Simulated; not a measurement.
# MgO2 under changes of volume

One of the cells (9.382 Å³/atom); the others are scaled copies at fixed shape and fractional positions:

```xyz
12
Lattice="4.8286 0.0000 0.0000 0.0000 4.8286 0.0000 0.0000 0.0000 4.8286" Properties=species:S:1:pos:R:3 pbc="T T T"
Mg    0.0000    0.0000    0.0000
Mg    2.4143    0.0000    2.4143
Mg    2.4143    2.4143    0.0000
Mg    0.0000    2.4143    2.4143
O     2.8461    4.3968    0.4318
O     4.3968    0.4318    2.8461
O     0.4318    2.8461    4.3968
O     1.9825    1.9825    1.9825
O     2.8461    2.8461    2.8461
O     4.3968    1.9825    0.4318
O     0.4318    4.3968    1.9825
O     1.9825    0.4318    4.3968
```

The cell is a database's computed one.

| Item | Value |
| --- | --- |
| Program | unnamed code |
| Functional | rPW86-PBE |
| Potentials or basis | built-in PAW |
| Cutoff | 420 eV (not typed: the program's choice for these potentials) |
| k mesh | 6 × 6 × 6 |
| Occupations | fermi-dirac, width 0.05 eV |
| Spin | no spin polarisation |

| volume (Å³/atom) | energy over the lowest point (meV/atom) | pressure (GPa) | gap on the mesh (eV) | largest force (eV/Å) |
| --- | --- | --- | --- | --- |
| 8.819 | ? | ? | ? | ? |
| 9.007 | 41.77 | 15.8 | 4.26 | 0.607 |
| 9.194 | 25.54 | 12.0 | 4.14 | 0.465 |
| 9.382 | 13.60 | 8.4 | 4.02 | 0.333 |
| 9.569 | 5.63 | 5.2 | 3.90 | 0.209 |
| 9.757 | 1.25 | 2.3 | 3.80 | 0.094 |
| 9.945 | 0.00 | -0.3 | 3.69 | 0.014 |

Q: What does the run at 8.819 Å³/atom give?

A: Energy over the lowest point 62.77 meV/atom; pressure 20.1 GPa; gap on the mesh 4.40 eV; largest force 0.759 eV/Å.

Worked out: A Birch-Murnaghan fit of order 3 (a polynomial in V^(-2/3)) to the other rows has its minimum at 9.93 Å³/atom with B0 = V·E''(V) = 131 GPa and B' = 4.5 at fixed shape and positions, which overstates the stiffness. It gives 62.99 meV/atom at 8.819 Å³/atom, against the run's 62.77, and -dE/dV = 20.3 GPa, against 20.1. A straight line through the other rows of the gap, of slope -5.76 eV per unit of ln V, extrapolates to 4.38 eV, against the run's 4.40.

Energies are extrapolated to zero smearing.

Caveats: the PAW data sets come from PBE, with cores solved anew for the run's functional, which leaves a small shift of forces and pressure.

A mesh can miss the band edges.

Timing: 7 timed runs behind this (rPW86-PBE single point; inputs of 12 atoms) needed 1.6 to 2 s of wall time each (median 1.8 s), on 2 threads of Intel Xeon 6975P-C (Granite Rapids). Launch command: `dft run input.yaml --threads 2 --pin off --max-ram 5120MiB --backend cpu --events-out ev --progress --plain --runs-dir out`. The hosts were shared, so the times are rough. The program was a development build.
